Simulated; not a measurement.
Cu₂SO₄: 65Cu nuclear quadrupole resonance

Cell: a computed structure from the Materials Project (it need not be an observed phase), taken as it stands.

Space group Fddd:1 (No. 70); a = 4.6060, b = 10.8710, c = 15.0136 Å.

| site | Wyckoff | site symmetry | x | y | z |
| --- | --- | --- | --- | --- | --- |
| Cu | 16g | ..2 | 0.2500 | 0.2500 | 0.4483 |
| S | 8b | 222 | 0.7500 | 0.7500 | 0.7500 |
| O | 32h | 1 | 0.9348 | 0.8283 | 0.8091 |

One atom of each set is listed; the run and its k-mesh use a cell of 14 atoms with edges of 9.27, 7.85, 5.90 Å.

Level of theory: DFT, r2SCAN, plane waves and PAW (field gradients read without the response of the frozen cores, which leaves them typically 4 to 6 % off), scalar-relativistic, 500 eV cutoff, Γ-centred 6×6×6 k-points, Fermi–Dirac smearing 0.02 eV.

65Cu: I = 3/2, Q = -204.0 mb (year-2017 value). Static lattice, zero field.

Q: Predict the zero-field 65Cu lines of each site.

A: For I = 3/2 there is one line, ν = (|C_Q|/2)(1 + η²/3)^½.

```
site  atoms  V_zz (10²¹ V/m²)  C_Q (MHz)     η  line frequencies (MHz)
  Cu      4             -5.45       26.9  0.29                    13.6
```

Q: And for ⁶³Cu (I = 3/2, Q = -220.0 mb) on Cu?

A: C_Q scales with Q to 29.0 MHz, with lines at 14.7 MHz.

At Cu V_zz points along the line of its two bonds (within 3°).

At this cell the principal stresses reach 5 GPa in size with r2SCAN, which can matter for small gradients. The largest force is 0.4 eV/Å, so the atoms aren't at the calculated equilibrium and relaxing them would move these values. Semilocal functionals underestimate gradients at Cu(I) with two or three neighbours, in Cu₂O by a fifth to nearly a half.

Time and hardware: the run behind this (14 atoms in its input) took 72 s of wall time on one thread of Intel Xeon Platinum 8488C (Sapphire Rapids), with a peak memory of 1.2 GiB. The command was `dft run input.yaml --threads 1 --pin off --max-ram 3072MiB --backend cpu --events-out ev --progress --plain --runs-dir out`. The host was shared, so the time is rough. The program was a development build.
